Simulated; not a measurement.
# LaFeSi (P4/nmm): equation of state

One table from this session's results is given with a row withheld; the runs are named, their logs left out.

Computed with an electronic-structure code (DFT PBE, scalar-relativistic, plane waves, PAW, unless a step's input says otherwise).

Spin polarisation is switched off on purpose; where the compound carries moments, volume, stiffness and gap are then not the real material's.

### The structure to begin with

It takes space group P4/nmm (No. 129, tetragonal). The conventional cell has a = 4.092 Å, b = 4.092 Å, c = 7.211 Å, α = 90.00°, β = 90.00°, γ = 90.00°. La (site symmetry 4mm) is surrounded by 4 Fe at 3.02 Å and 5 Si at 3.10 to 3.33 Å. Fe (site symmetry -4m2) has 4 Si at 2.33 Å as nearest neighbours. Si (site symmetry 4mm) has 4 Fe at 2.33 Å and 5 La at 3.10 to 3.33 Å as nearest neighbours.

Coordinates:

```cif
data_structure
_symmetry_space_group_name_H-M 'P4/nmm:1'
_symmetry_Int_Tables_number 129
_cell_length_a 4.0921
_cell_length_b 4.0921
_cell_length_c 7.2108
_cell_angle_alpha 90.000
_cell_angle_beta 90.000
_cell_angle_gamma 90.000
_cell_volume 120.74
loop_
_atom_site_label
_atom_site_type_symbol
_atom_site_symmetry_multiplicity
_atom_site_Wyckoff_symbol
_atom_site_fract_x
_atom_site_fract_y
_atom_site_fract_z
_atom_site_occupancy
La1 La 2 c 0.50000 0.00000 0.69186 1
Fe1 Fe 2 a 0.00000 0.00000 0.00000 1
Si1 Si 2 c 0.50000 0.00000 0.15397 1
```

This cell comes from an earlier session at PBE: 20.124 Å³/atom at -0.01 GPa, on a 10×10×6 mesh.

Volume factors to run: 0.980, 1.020, 0.960, 1.040.

Set-up of the first run:

Input file input.yaml:

```yaml
crystal:
  lattice:
    - [4.0645873793, 0.0, 0.0]
    - [0.0, 4.0645873793, 0.0]
    - [0.0, 0.0, 7.162420974]
  atoms:
    - { symbol: La, position: [0.5, 0.0, 0.6918616952] }
    - { symbol: La, position: [0.0, 0.5, 0.3081383048] }
    - { symbol: Fe, position: [0.0, 0.0, 0.0] }
    - { symbol: Fe, position: [0.5, 0.5, 0.0] }
    - { symbol: Si, position: [0.5, 0.0, 0.1539661439] }
    - { symbol: Si, position: [0.0, 0.5, 0.8460338561] }
basis:
  ecutwfc: 420
  ecutrho_ratio: 4
kpoints:
  mp_grid: { grid: [10, 10, 6] }
hamiltonian:
  xc: pbe
scf:
  occupations: { method: gaussian, width: 0.05 }
output:
  forces: true
  stress: true
  eigenvalues: true
relax:
  f_tol: 0.01
  max_steps: 40
  cell: { stress_tol: 0.1, fix: [volume] }
```

Started as:

```console
dft run input.yaml --threads 2 --pin off --max-ram 5120MiB --backend cpu --events-out ev --progress --plain --runs-dir out
```

Steps of the session up to this table: Scaling the volume by 0.980; Volume × 1.020; Scaling the volume by 0.960; At 1.040 of the relaxed volume.

One table of the session follows, with a row left open; its other results are not shown here.

It belongs to the step «Energy and pressure against volume». 

| volume (Å³/atom) | energy (meV/atom) | pressure (GPa) |
| --- | --- | --- |
| 19.319 | 5.49 | 2.33 |
| 19.722 | 1.29 | 1.06 |
| 20.124 | 0.00 | -0.01 |
| 20.527 | ? | ? |
| 20.929 | 4.00 | -1.51 |

Q: Estimate the row for volume (Å³/atom) = 20.527 from the others.

Worked estimate for «energy (meV/atom)». A straight line through the neighbours (20.124, 0.00) and (20.929, 4.00) gives 0.00 + (4.00 − 0.00) × (20.527 − 20.124) / (20.929 − 20.124) = 2.00; a parabola fitted to 3 rows on both sides gives 0.90.

**Answer.** energy (meV/atom): 1.08; pressure (GPa): -0.86. In «energy (meV/atom)» the line misses by +0.92 and the parabola by -0.18.

Timing: 5 of the runs behind this (inputs of 6 atoms) took 95 s to 1.9 min of wall time each (median 1.8 min), on 2 threads of Intel Xeon Platinum 8259CL (Skylake/Cascade Lake). The hosts were shared with other jobs. The program was a development build.
